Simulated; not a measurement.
**YCu: what symmetry allows forces and stress to be**

```yaml
crystal:
  lattice:
    - [3.62812, 0.00000, 0.00000]
    - [0.00000, 3.52437, 0.00000]
    - [0.00000, 0.00000, 3.52437]
  atoms:
    - { symbol: Y, position: [0.99132, 0.00000, 0.00000] }
    - { symbol: Cu, position: [0.50868, 0.50000, 0.50000] }
```

Level of theory: DFT PBE, scalar-relativistic, plane waves, PAW.

Plane waves to 420 eV, a k mesh through Γ of 10×10×10 on the computed 2-atom cell and Gaussian smearing (0.10 eV); no spin polarisation.

This distorted cell has space group P4mm, with 8 operations.

Without a calculation: in which directions can each atom feel a force?

A force must be left unchanged by every operation that keeps its atom in place, so it lies in the space that those operations leave fixed. Atoms that the group maps onto each other feel forces of one size.
| atom | site symmetry | operations at the site | equivalent to atom | allowed force (Cartesian) |
| --- | --- | --- | --- | --- |
| Y1 | 4mm | 8 | 1 | along (1.00, 0.00, 0.00) |
| Cu2 | 4mm | 8 | 2 | along (1.00, 0.00, 0.00) |

That leaves 2 independent force components of 6, tied by 1 condition that the forces sum to zero, so 1 remains. A relaxation in this cell that keeps the symmetry moves the atoms in these directions alone.

And the stress tensor?

It must be invariant under the point group, which leaves 2 independent components: yz, xz, xy vanish; yy = zz.

Do the computed values obey this?

Yes. Forces (eV/Å):
```
Y1   0.120  0.000  0.000
Cu2 -0.120  0.000  0.000
```

Stress (GPa, compression positive, xx yy zz yz xz xy): -5.31 -3.18 -3.18 0.00 0.00 0.00. The program imposes the same operations on density, forces and stress, so this confirms the analysis and is no independent test of the calculation.

The PBE single point behind this (2 atoms in its input) took 11 s of wall time on one thread (processor not recorded). The program was a development build.
